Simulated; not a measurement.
Does AlGaP2 in P-4m2 form from AlP and GaP?

Plane-wave DFT with scalar-relativistic PAW potentials, cutoff 420 eV, Γ-centred meshes chosen by cell and gap, Gaussian smearing with energies taken to zero width. Every cell was relaxed (cell and atoms) in a run of its own, within the symmetry of its start. Functional: LDA.

The ternary relaxed to P-4m2, 4 atoms in the computed cell, a = 3.829 Å, c = 5.411 Å; sites (symmetry × multiplicity) Al -4m2 × 1, Ga -4m2 × 1, P 2mm. × 2.

Total energies hold large constants for each element; a whole number of eV per atom of each element is taken off below, which cancels in a balanced reaction.

```tsv
compound	lowest structure computed	structures tried	V (Å³/atom)	gap on mesh (eV)	E (eV per formula unit, common shift removed)
AlGaP2	P-4m2	1	19.83	1.43	-1.7920
AlP	F-43m	2	20.06	1.42	-1.0413
GaP	F-43m	2	19.59	1.43	-0.7655
```

Task: Balance the reaction and work out its energy at 0 K.

Result: The balance is AlP + GaP → AlGaP2. ΔE = 0.015 eV per formula unit, 3.7 meV/atom, and the volume changes by 0.1 %. This form of the ternary lies above these binaries, so at 0 K it is at best metastable, by at least this much: a few tens of meV per atom are within reach of entropy at synthesis temperatures (k_BT is 86 meV at 1000 K), though mixing entropy favours a disordered solid solution, not this ordered cell. Against the elements it is bound by 0.50 eV/atom, many times the size of this reaction energy: the binaries together are bound more strongly still, and stability is decided by the small difference. A lower form of a binary that wasn't tried would raise the value, and a lower form of the ternary would lower it.

Cost: 6 timed runs behind this took 0.89 to 46 s of wall time each (median 8.3 s), on 1 to 4 threads of various Arm Neoverse and Intel Xeon processors (where recorded). Some hosts were shared, and the program was a development build.
